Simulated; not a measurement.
A run of the program is set up as follows.

Contents of input:

```
crystal:
  lattice:
    - [0.0, 2.223, 2.223]
    - [2.223, 0.0, 2.223]
    - [2.223, 2.223, 0.0]
  atoms:
    - { symbol: Ta, position: [0.0, 0.0, 0.0] }
    - { symbol: C, position: [0.5, 0.5, 0.5] }
hamiltonian:
  xc:
    exchange: pbe
    correlation: pbe
    exx: { coeff: 0.25, omega: 0.15 }
  pseudopotentials: { kind: paw }
kpoints:
  mp_grid: { grid: [5, 5, 5] }
scf:
  occupations: { method: fermi_dirac, width: 0.05 }
output:
  forces: true
  stress: true
  eigenvalues: true
```

Q: Predict the pressure.

A: 0.3 GPa.

Q: What does it give for the band gap on the k mesh?

A: None (metal or under the smearing width).

Caveat: the k mesh is coarse (spacing up to 0.49 Å⁻¹), so the values aren't converged, least of all with exact exchange; the PAW data sets come from PBE, with cores solved anew for the run's functional, which leaves a small shift of forces and pressure; the thresholds are loose for stress. The run has no spin-orbit coupling, so splittings on Ta are missing.

Run time: a run of the calculation behind this (2 atoms in its input) needed 7.7 s of wall time on 2 threads of Arm Neoverse V1, with a peak memory of 0.6 GiB. The host was shared, and the program was a development build.
